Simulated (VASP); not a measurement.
## Tl2S under changes of volume

One of the cells (29.284 Å³/atom); the others are scaled copies at fixed shape and fractional positions:

```
Tl S
1.0
     4.07682    0.00000    0.00000
    -2.03841    3.53063    0.00000
     0.00000    0.00000    6.10349
Tl S
2 1
Direct
  0.66667 0.33333 0.27420
  0.33333 0.66667 0.72580
  0.00000 0.00000 0.00000
```

The cell comes from a database or a generator and needn't be the stable form of this composition.

| Property | Result |
| --- | --- |
| Program | VASP 6.6.1 |
| Functional | PBE |
| Potentials or basis | VASP PAW PBE potentials, release 64 (Tl_d, S) |
| Cutoff | 520 eV |
| k mesh | 8 × 8 × 5 |
| Occupations | fermi-dirac, width 0.05 eV |
| Spin | no spin polarisation |

| volume (Å³/atom) | energy over the lowest point (meV/atom) | pressure (GPa) | largest force (eV/Å) |
| --- | --- | --- | --- |
| 26.987 | ? | ? | ? |
| 27.561 | 59.33 | 5.4 | 0.374 |
| 28.136 | 41.50 | 4.4 | 0.264 |
| 29.284 | 15.23 | 2.8 | 0.063 |
| 29.858 | 6.33 | 2.0 | 0.024 |
| 30.432 | 0.00 | 1.4 | 0.103 |

Problem. What does the run at 26.987 Å³/atom give?

Solution. Energy over the lowest point 80.92 meV/atom; pressure 6.5 GPa; largest force 0.488 eV/Å.

Worked out: A Birch-Murnaghan fit of order 3 (a polynomial in V^(-2/3)) to the other rows has no minimum within the range. It gives 80.55 meV/atom at 26.987 Å³/atom, against the run's 80.92, and -dE/dV = 6.4 GPa, against 6.5.

Energies are extrapolated to zero smearing.

Cost: 6 timed runs behind this (PBE equation of state; inputs of 3 atoms) took 1.7 to 2.4 min of wall time each (median 2 min), on one MPI rank of AMD EPYC 7R43 (Zen 3). Launch command: `mpirun -np 1 vasp_std > vasp.out`. The hosts were shared, so the times are rough.
